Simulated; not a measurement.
A run of the program:

input.yaml

```yaml
crystal:
  lattice:
    - [1.889, -5.1825, 0.0]
    - [1.889, 5.1825, 0.0]
    - [0.0, 0.0, 4.221]
  atoms:
    - { symbol: Gd, position: [0.14, 0.86, 0.75], spin: 7.0 }
    - { symbol: Gd, position: [0.86, 0.14, 0.25], spin: 7.0 }
    - { symbol: Ni, position: [0.428, 0.572, 0.75], spin: 1.0 }
    - { symbol: Ni, position: [0.572, 0.428, 0.25], spin: 1.0 }
hamiltonian:
  xc: pbe
  pseudopotentials: { kind: paw }
magnetization:
  spin_polarized: true
kpoints:
  mp_grid: { grid: [8, 8, 6] }
scf:
  occupations: { method: gaussian, width: 0.018 }
output:
  forces: true
  stress: true
  eigenvalues: true
```

Potentials or basis: built-in PAW.

Command:

```console
$ dft run input.yaml --threads 2 --pin off --max-ram 5632MiB --backend cpu --events-out ev --progress --plain --runs-dir out
```

Hardware: 2 threads of Arm Neoverse V1 (shared host).

How long does it take, and how much memory?

Wall time 41 s on 2 threads of Arm Neoverse V1, with other jobs on the host, peak memory 0.82 GiB. Counts: scf iterations 14, plane waves 1637, k points 84, bands 53.
